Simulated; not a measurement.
Cell and atoms are relaxed with the symmetry kept. Start:

```cif
data_structure
_symmetry_space_group_name_H-M 'P 1'
_symmetry_Int_Tables_number 1
_cell_length_a 3.9820
_cell_length_b 4.1100
_cell_length_c 4.1100
_cell_angle_alpha 89.636
_cell_angle_beta 90.000
_cell_angle_gamma 90.000
_cell_volume 67.26
loop_
_atom_site_label
_atom_site_type_symbol
_atom_site_fract_x
_atom_site_fract_y
_atom_site_fract_z
_atom_site_occupancy
K1 K 0.50000 0.49048 0.49048 1
Nb1 Nb 0.00000 0.00620 0.00620 1
O1 O 0.50000 0.96346 0.96346 1
O2 O 0.00000 0.97193 0.45993 1
O3 O 0.00000 0.45993 0.97193 1
```

Computed with DFT PBE+D3(BJ), scalar-relativistic, plane waves, PAW.

Plane waves to 420 eV, a k mesh through Γ of 8×8×8 on the computed 5-atom cell and Gaussian smearing (0.02 eV); no spin polarisation.

Task: What does it relax to?

Result: The volume falls by 0.37 Å³/atom to 13.08 Å³/atom, and the energy falls by 3.4 meV/atom. Final structure:
```cif
data_structure
_symmetry_space_group_name_H-M 'Amm2'
_symmetry_Int_Tables_number 38
_cell_length_a 3.9733
_cell_length_b 5.7245
_cell_length_c 5.7501
_cell_angle_alpha 90.000
_cell_angle_beta 90.000
_cell_angle_gamma 90.000
_cell_volume 130.79
loop_
_atom_site_label
_atom_site_type_symbol
_atom_site_symmetry_multiplicity
_atom_site_Wyckoff_symbol
_atom_site_fract_x
_atom_site_fract_y
_atom_site_fract_z
_atom_site_occupancy
K1 K 2 b 0.50000 0.50000 0.98795 1
Nb1 Nb 2 a 0.00000 0.50000 0.50244 1
O1 O 2 b 0.50000 0.50000 0.46549 1
O2 O 4 d 0.00000 0.75324 0.21806 1
```

Timing: the PBE+D3(BJ) cell relaxation behind this (5 atoms in its input) took 4.9 min of wall time on one thread (processor not recorded). The program was a development build.
